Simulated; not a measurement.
# Ga2AsP: how the energy converges with the cutoff

Ga2AsP, R3m, a = 3.930 Å, c = 19.252 Å. The structure is a Materials Project entry; whether it is the stable form wasn't checked. The program: r2SCAN, PAW, cutoff varied, Γ-centred 12×12×12 mesh on 4 atoms, Gaussian smearing 0.02 eV; no spin polarisation. Single points at one geometry, the cutoff alone changed; ΔE is the energy at zero smearing over the run at 850 eV (runs within 0.3 meV/atom of it are left out). The runs up to 460 eV lie under the cutoff recommended for these PAW datasets.

| cutoff (eV) | ΔE (meV/atom) |
| --- | --- |
| 150 | 25641.23 |
| 200 | 5655.27 |
| 250 | 865.24 |
| 300 | 84.93 |
| 350 | 9.08 |
| 380 | 4.70 |
| 460 | 1.95 |
| 500 | 1.06 |
| 520 | 0.78 |
| 600 | ? |

Task: Assume ΔE falls exponentially with the cutoff, fit y = ln ΔE against x, the cutoff in eV, to the other rows, and predict the missing value.

Result: y = 10.152, 8.640, 6.763, 4.442, 2.206, 1.548, 0.668, 0.058, -0.248. Means x = 345.6, y = 3.8032; Σ(Δx)² = 139222, ΣΔxΔy = -3986; the slope is their ratio. y = 13.70 − 0.02863 x, a factor of ten per 80 eV. At 600 eV this gives ΔE = 0.03 meV/atom. The run gave 0.32, a ratio of 0.09. Between neighbouring rows the decay runs from a factor of ten per 50 eV to one per 209 eV, so one exponential is only a rough guide.

Cost: 12 of the runs behind this (r2SCAN single point; inputs of 4 atoms) needed 36 s to 7 min of wall time each (median 1.9 min), on one thread of Intel Xeon at 2.5 GHz (Skylake/Cascade Lake). Launch command: `dft run input.yaml --threads 1 --pin off --max-ram 2560MiB --backend cpu --events-out ev --progress --plain --runs-dir out`. The hosts were shared, so the times are rough. The program was a development build.
